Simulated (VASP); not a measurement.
# SiO2 (P3_221) in VASP: a series of runs, part 2 of 2

VASP 6.6.1. The steps go on from the part before.

### 5 Relaxation of cell and atoms, PBE+D3(BJ)

INCAR reads:

```
ALGO     = Normal         # electronic algorithm
EDIFF    = 1E-6           # SCF threshold, eV
EDIFFG   = -0.01          # ionic threshold
ENCUT    = 600            # plane-wave cutoff, eV
GGA      = PE             # functional
IBRION   = 2              # ionic algorithm
ISIF     = 3              # what is computed and relaxed
ISMEAR   = 0              # smearing method
IVDW     = 12             # dispersion correction
KPAR     = 4            
LASPH    = T              # aspherical terms in the spheres
LCHARG   = F              # write CHGCAR
LREAL    = F              # projectors in reciprocal space
LWAVE    = F              # write WAVECAR
NELM     = 80             # most SCF steps
NSW      = 40             # ionic steps
PREC     = Accurate       # precision mode
SIGMA    = 0.02           # smearing width, eV
```

KPOINTS reads:

```
k-points
0
Gamma
  6 6 4
```

POSCAR reads:

```
SiO2
1.0
    4.9165578074      0.0000000000      0.0000000000
   -2.4582789037      4.2578639604      0.0000000000
    0.0000000000      0.0000000000      5.4316252501
Si O
3 6
Direct
    0.4687982300      0.0000000000      0.6666666667
    0.5312017700      0.5312017700      0.0000000000
    0.0000000000      0.4687982300      0.3333333333
    0.7314397900      0.1445383600      0.4521804000
    0.8554616400      0.5869014300      0.1188470667
    0.4130985700      0.2685602100      0.7855137333
    0.2685602100      0.4130985700      0.2144862667
    0.5869014300      0.8554616400      0.8811529333
    0.1445383600      0.7314397900      0.5478196000
```

Potentials or basis: VASP PAW PBE potentials, release 64 (Si, O).

On the command line:

```
$ cat potpaw_PBE.64/Si/POTCAR potpaw_PBE.64/O/POTCAR > POTCAR
$ mpirun -np 4 vasp_std > vasp.out
```

It took 3.8 min on 4 MPI ranks of Intel Xeon Platinum 8488C (Sapphire Rapids), shared host; peak memory 0.32 GiB.

The run converged. Its results:

* Free energy: -72.3951 eV
* Relaxed volume: 12.58 Å³/atom
* Relaxed cell: a = 4.914 Å, b = 4.914 Å, c = 5.416 Å, α = 90.00°, β = 90.00°, γ = 120.00°
* Space group after relaxing (to 0.05 Å): P3_221 (No. 154)
* Energy gained by relaxing: 3.3 meV/atom
* Ionic steps: 22
* Pressure after relaxing: 0.0 GPa
* Largest force after relaxing: 0.010 eV/Å
* Band gap on the k mesh: 5.84 eV, indirect (least direct gap 6.12 eV)
* Dispersion energy per atom: -0.143 eV

Forces in eV/Å, atoms in the order of the input:
```
Si   0.005  0.000  0.000
Si  -0.003 -0.005  0.000
Si  -0.003  0.005  0.000
O    0.003 -0.007  0.005
O    0.005  0.007  0.005
O   -0.008  0.001  0.005
O    0.005 -0.007 -0.005
O    0.003  0.007 -0.005
O   -0.008 -0.001 -0.005
```

Step by step:
| step | energy change (eV) | largest force (eV/Å) | pressure (GPa) | volume (Å³) |
| --- | --- | --- | --- | --- |
| 1 | 0.0000 | 0.2825 | 3.41 | 113.71 |
| 2 | 0.0239 | 0.2686 | -4.83 | 118.18 |
| 3 | -0.0238 | 0.0519 | -0.17 | 115.53 |
| 4 | -0.0238 | 0.0560 | -0.09 | 115.49 |
| 5 | -0.0246 | 0.0430 | -0.07 | 115.35 |
| 6 | -0.0253 | 0.0545 | -0.01 | 115.12 |
| 7 | -0.0254 | 0.0706 | 0.02 | 115.00 |
| 8 | -0.0257 | 0.0461 | 0.00 | 114.93 |
| 9 | -0.0257 | 0.0531 | -0.01 | 114.92 |
| 10 | -0.0259 | 0.0498 | -0.02 | 114.89 |
| 11 | -0.0265 | 0.0393 | -0.07 | 114.80 |
| 12 | -0.0275 | 0.0268 | -0.17 | 114.61 |
| 13 | -0.0283 | 0.0337 | -0.39 | 114.24 |
| 14 | -0.0287 | 0.0275 | -0.27 | 114.10 |
| 15 | -0.0291 | 0.0285 | 0.11 | 113.71 |
| 16 | -0.0291 | 0.0293 | 0.18 | 113.65 |
| 17 | -0.0294 | 0.0238 | 0.16 | 113.59 |
| 18 | -0.0299 | 0.0158 | 0.11 | 113.44 |
| 19 | -0.0300 | 0.0237 | 0.00 | 113.12 |
| 20 | -0.0301 | 0.0144 | 0.04 | 113.24 |
| 21 | -0.0301 | 0.0232 | -0.04 | 113.27 |
| 22 | -0.0301 | 0.0097 | 0.00 | 113.25 |

Final structure:
```yaml
crystal:
  lattice:
    - [4.91361, 0.00000, 0.00000]
    - [-2.45680, 4.25531, 0.00000]
    - [0.00000, 0.00000, 5.41649]
  atoms:
    - { symbol: Si, position: [0.46553, 0.00000, 0.66667] }
    - { symbol: Si, position: [0.53447, 0.53447, 0.00000] }
    - { symbol: Si, position: [0.00000, 0.46553, 0.33333] }
    - { symbol: O, position: [0.72524, 0.13568, 0.44601] }
    - { symbol: O, position: [0.86432, 0.58956, 0.11268] }
    - { symbol: O, position: [0.41044, 0.27476, 0.77934] }
    - { symbol: O, position: [0.27476, 0.41044, 0.22066] }
    - { symbol: O, position: [0.58956, 0.86432, 0.88732] }
    - { symbol: O, position: [0.13568, 0.72524, 0.55399] }
```

Levels at points of the mesh, in eV from the valence-band top:
| k point | band 22 | band 23 | band 24 | band 25 | band 26 | band 27 |
| --- | --- | --- | --- | --- | --- | --- |
| (0.00, 0.00, 0.00) | -0.82 | -0.28 | -0.28 | 5.84 | 9.18 | 9.18 |
| (0.50, 0.00, 0.00) | -0.70 | -0.27 | -0.05 | 8.11 | 8.87 | 9.47 |
| (0.00, 0.00, 0.50) | -0.29 | -0.29 | -0.07 | 7.81 | 7.81 | 9.05 |
| (0.50, 0.00, 0.50) | -0.87 | -0.57 | -0.16 | 8.62 | 9.17 | 9.57 |

### 6 For comparison

An earlier run on the cell as given: functional PBE; potentials or basis VASP PAW PBE potentials, release 64 (Si, O); cutoff 520 eV; k mesh 6 × 6 × 5; occupations fermi-dirac, width 0.05 eV; no spin polarisation.

* Pressure: 5.7 GPa
* Largest force: 0.280 eV/Å
* Band gap on the k mesh: 5.95 eV, indirect (least direct gap 6.25 eV)

### 7 Summary

| task | level | potentials or basis | cell | k mesh | cutoff (eV) | smearing | target pressure | ladder | gap on the mesh (eV) | pressure (GPa) | relaxed volume (Å³/atom) | largest force (eV/Å) |
| --- | --- | --- | --- | --- | --- | --- | --- | --- | --- | --- | --- | --- |
| relaxation of cell and atoms | PBE | VASP PAW PBE potentials, release 64 (Si, O) | relaxed to 2 GPa | 5 × 5 × 4 | 600 | fermi-dirac 0.05 eV | 2 GPa | - | 5.85 | 2.0 | - | 0.01 |
| relaxation of cell and atoms | PBE | VASP PAW PBE potentials, release 64 (Si, O) | relaxed to 5 GPa | 5 × 5 × 4 | 600 | fermi-dirac 0.05 eV | 5 GPa | - | 6.03 | 5.0 | - | 0.01 |
| relaxation of cell and atoms | LDA | VASP PAW LDA potentials, release 64 (Si, O) | relaxed | 6 × 6 × 4 | 600 | gaussian 0.02 eV | - | gaps | 5.83 | 0.0 | 12.18 | 0.01 |
| relaxation of cell and atoms | PBE+D3(BJ) | VASP PAW PBE potentials, release 64 (Si, O) | relaxed | 6 × 6 × 4 | 600 | gaussian 0.02 eV | - | gaps | 5.84 | 0.0 | 12.58 | 0.01 |
| single point | PBE | VASP PAW PBE potentials, release 64 (Si, O) | as given | 6 × 6 × 5 | 520 | fermi-dirac 0.05 eV | - | - | 5.95 | 5.7 | - | 0.28 |

Alike in all rows: no spin polarisation.

Caveats: an odd mesh through Γ misses points on the zone boundary, where band edges often lie (some runs); the cell is relaxed towards a set pressure, so the enthalpy falls and the energy may rise (some runs).

Absolute energies hang on the potentials; compare differences alone.
